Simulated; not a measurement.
## A run on SiO2 that went wrong

Intended: SiO2, PBE, plane waves and PAW. The input:

```yaml
crystal:
  lattice:
    - [4.2573816869, -2.4585013378, 0.0]
    - [4.2573816869, 2.4585013378, 0.0]
    - [0.0, 0.0, 5.407]
  atoms:
    - { symbol: Si, position: [2.0014, -1.1557, 0.9013] }
    - { symbol: Si, position: [4.2574, -0.1473, 2.7035] }
    - { symbol: Si, position: [2.256, 1.3028, 4.5057] }
    - { symbol: O, position: [3.6324, 0.7843, 3.8644] }
    - { symbol: O, position: [5.3954, -1.0815, 3.3486] }
    - { symbol: O, position: [3.1194, -1.0815, 2.0584] }
    - { symbol: O, position: [1.7621, 0.2997, 0.2666] }
    - { symbol: O, position: [4.8824, 0.7843, 1.5426] }
    - { symbol: O, position: [6.7526, 0.2997, 5.1404] }
basis:
  ecutwfc: 420
kpoints:
  mp_grid: { grid: [6, 6, 4] }
hamiltonian:
  xc: pbe
scf:
  occupations: { method: gaussian, width: 0.1 }
  max_iter: 77
output:
  forces: true
  stress: true
  eigenvalues: true
```

Command:

```bash
dft run input.yaml --threads 2 --pin off --max-ram 5120MiB --backend cpu --events-out ev --progress --plain --runs-dir out
```

Output, shortened (HF is the Harris–Foulkes energy, dr2 the density residual in eV):

```text
Pseudopotential: Si, paw, valence charge 4, recommended cutoff 420 eV (normal)
Pseudopotential: O, paw, valence charge 6, recommended cutoff 420 eV (normal)
Crystal: 9 atoms, lattice volume = 113.188 Å³
Basis set: ecut = 420 eV, 2209 PW (Γ), exchange–correlation on 72×72×80 points (8 copies of the dense FFT grid, shifted against one another)
Bands: 33, of which v1, the nominal top of the filled ones, is band 24 counted from 1 (23 counted from 0)
Symmetry: 1 space group operations
Space group: P1 (ITA 1), of the structure as read, at distance tolerance 4.8e-5 Å
k-points: 76 of 144 (time reversal used)
Initial density: superposition of atomic densities, corrected by the library's trained network
SCF iter   1: HF=-6808.687007 eV  Δρ=1.25e0  dr2=4.38e3
SCF iter   2: HF=-5464.887342 eV  Δρ=7.47e-1  dr2=6.09e2
SCF iter   3: HF=-5247.613104 eV  Δρ=3.08e-1  dr2=9.98e1
SCF iter   4: HF=-5236.149090 eV  Δρ=1.48e-1  dr2=3.01e1
   ...
SCF iter  13: HF=-5231.233498 eV  Δρ=7.09e-5  dr2=5.97e-6
SCF iter  14: HF=-5231.233498 eV  Δρ=3.56e-5  dr2=1.54e-6
SCF iter  15: F=-5231.233497 eV  HF=-5231.233497 eV  Δρ=8.13e-6  dr2=6.05e-8
SCF 1 converged in 15 iterations: F = -5231.233497 eV  dr2 = 6.05e-8
SCF converged after 15 iterations
Free energy (F): -5231.233497 eV
E sigma→0 (E₀):  -5231.228245 eV
Entropy (-TS):   -0.010504 eV (-1.167 meV/atom)
Fermi energy:    6.343475 eV
--- Forces (eV/Å), atoms counted from 1 ---
  atom   1  Si   -55.33512207    11.96379279   -27.72389938
  atom   2  Si    17.92452506   -10.45487642   -16.75888988
  atom   3  Si    -0.56044135    -0.29040063     0.27903115
  atom   4  O      0.73596820    -0.14053896     1.98883659
  atom   5  O      1.13145435     1.80233487     4.31093551
  atom   6  O     33.40648732    -4.29729887    37.23811579
  atom   7  O     24.61404657   -11.99103967   411.85328072
  atom   8  O      1.74634953    -2.56593156    -1.66670501
  atom   9  O    -23.66317522    15.97398748  -409.52065455
--- Stress (GPa, compression-positive) ---
       56.038922     -22.588748      43.614255
      -22.588749       9.319032       0.812819
       43.614255       0.812822     478.937872
  P = ⅓ Tr σ = 181.4319 GPa (1814.319 kbar)
```

Problem. What is the cause?
A. A Hubbard U on a shell that the atom lacks
B. A cutoff meant in rydberg typed as eV
C. Cartesian positions typed as fractional ones
D. A relaxation cut at too few steps
E. Too few SCF iterations allowed

Solution. C. The positions, taken modulo the cell, no longer form the crystal. The cure is fractional positions.

Mended input, as a difference (which also takes the smearing and iteration limit of the reference run):

```diff
 crystal:
   atoms:
-    - { symbol: Si, position: [2.0014, -1.1557, 0.9013] }
-    - { symbol: Si, position: [4.2574, -0.1473, 2.7035] }
-    - { symbol: Si, position: [2.256, 1.3028, 4.5057] }
-    - { symbol: O, position: [3.6324, 0.7843, 3.8644] }
-    - { symbol: O, position: [5.3954, -1.0815, 3.3486] }
-    - { symbol: O, position: [3.1194, -1.0815, 2.0584] }
-    - { symbol: O, position: [1.7621, 0.2997, 0.2666] }
-    - { symbol: O, position: [4.8824, 0.7843, 1.5426] }
-    - { symbol: O, position: [6.7526, 0.2997, 5.1404] }
+    - { symbol: Si, position: [0.4701, 0.0, 0.1667] }
+    - { symbol: Si, position: [0.52995, 0.47005, 0.5] }
+    - { symbol: Si, position: [0.0, 0.5299, 0.8333] }
+    - { symbol: O, position: [0.2671, 0.5861, 0.7147] }
+    - { symbol: O, position: [0.8536, 0.4137, 0.6193] }
+    - { symbol: O, position: [0.5863, 0.1464, 0.3807] }
+    - { symbol: O, position: [0.146, 0.2679, 0.0493] }
+    - { symbol: O, position: [0.4139, 0.7329, 0.2853] }
+    - { symbol: O, position: [0.7321, 0.854, 0.9507] }
 scf:
-  occupations: { method: gaussian, width: 0.1 }
-  max_iter: 77
+  occupations: { method: gaussian, width: 0.02 }
```

The mended run converges, with a pressure of 6.99 GPa, a largest force of 0.414 eV/Å, a gap on the mesh of 5.99 eV. The faulty run's energy lay 10.10 eV per atom higher.

The mended run took 20 s on 2 threads of Intel(R) Xeon(R) Processor @ 2.50GHz (Skylake/Cascade Lake) (shared host), peak memory 0.45 GiB.